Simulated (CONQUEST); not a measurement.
Write the native input for CONQUEST 1.3 that does the following.

```yaml
Task: single point
Functional: PBE
Potentials_or_basis: PseudoDojo NC PBE, DZP, grid cutoff 120 Ha
k_mesh: 5 × 5 × 5
Occupations: fermi-dirac, width 0.05 eV
Spin: no spin polarisation
Solver: diagonalisation
SCF_tolerance: 1e-06
```

Zr3Au:

```xyz
8
Lattice="5.4860 0.0000 0.0000 0.0000 5.4860 0.0000 0.0000 0.0000 5.4860" Properties=species:S:1:pos:R:3 pbc="T T T"
Au    2.7430    2.7430    2.7430
Au    0.0000    0.0000    0.0000
Zr    1.3715    2.7430    0.0000
Zr    4.1145    2.7430    0.0000
Zr    0.0000    1.3715    2.7430
Zr    2.7430    0.0000    1.3715
Zr    0.0000    4.1145    2.7430
Zr    2.7430    0.0000    4.1145
```

These files were run (other wordings do the same):

Conquest_input

```
IO.Title Zr3Au
IO.Coordinates coords.dat
IO.FractionalAtomicCoords T
IO.Iprint 2
IO.Iprint_init 1
General.NumberOfSpecies 2
General.PseudopotentialType hamann
AtomMove.TypeOfRun static
AtomMove.FullStress T
Grid.GridCutoff 120
DM.SolutionMethod diagon
Diag.MPMesh T
Diag.GammaCentred T
Diag.MPMeshX 5
Diag.MPMeshY 5
Diag.MPMeshZ 5
Diag.kT 0.00183747
minE.SCTolerance 1e-6
SC.MaxIters 100
IO.AtomChargeOutput T
IO.DumpChargeDensity T
IO.DumpESPot T
%block ChemicalSpeciesLabel
1 196.970 Au
2 91.220 Zr
%endblock
```

coords.dat

```
   10.3670375197     0.0000000000     0.0000000000
    0.0000000000    10.3670375197     0.0000000000
    0.0000000000     0.0000000000    10.3670375197
8
  0.5000000000   0.5000000000   0.5000000000 1 T T T
  0.0000000000   0.0000000000   0.0000000000 1 T T T
  0.2500000000   0.5000000000   0.0000000000 2 T T T
  0.7500000000   0.5000000000   0.0000000000 2 T T T
  0.0000000000   0.2500000000   0.5000000000 2 T T T
  0.5000000000   0.0000000000   0.2500000000 2 T T T
  0.0000000000   0.7500000000   0.5000000000 2 T T T
  0.5000000000   0.0000000000   0.7500000000 2 T T T
```

Potentials or basis: PseudoDojo NC PBE, DZP, grid cutoff 120 Ha.

Launch:

```console
$ OMP_NUM_THREADS=1 Conquest
```

It gave:

| Quantity | Value |
| --- | --- |
| Pressure | 3.4 GPa |
| Band gap on the k mesh | none (metal or under the smearing width) |
| Mulliken charges | Au -0.49; Zr +0.16 e |

Caveat: Mulliken charges move with the basis; the basis of atomic orbitals isn't converged, which shifts pressures, moduli and gaps.

It took 2.9 min on 1 thread of Intel(R) Xeon(R) Platinum 8488C (Sapphire Rapids) (shared host), peak memory 2.5 GiB.
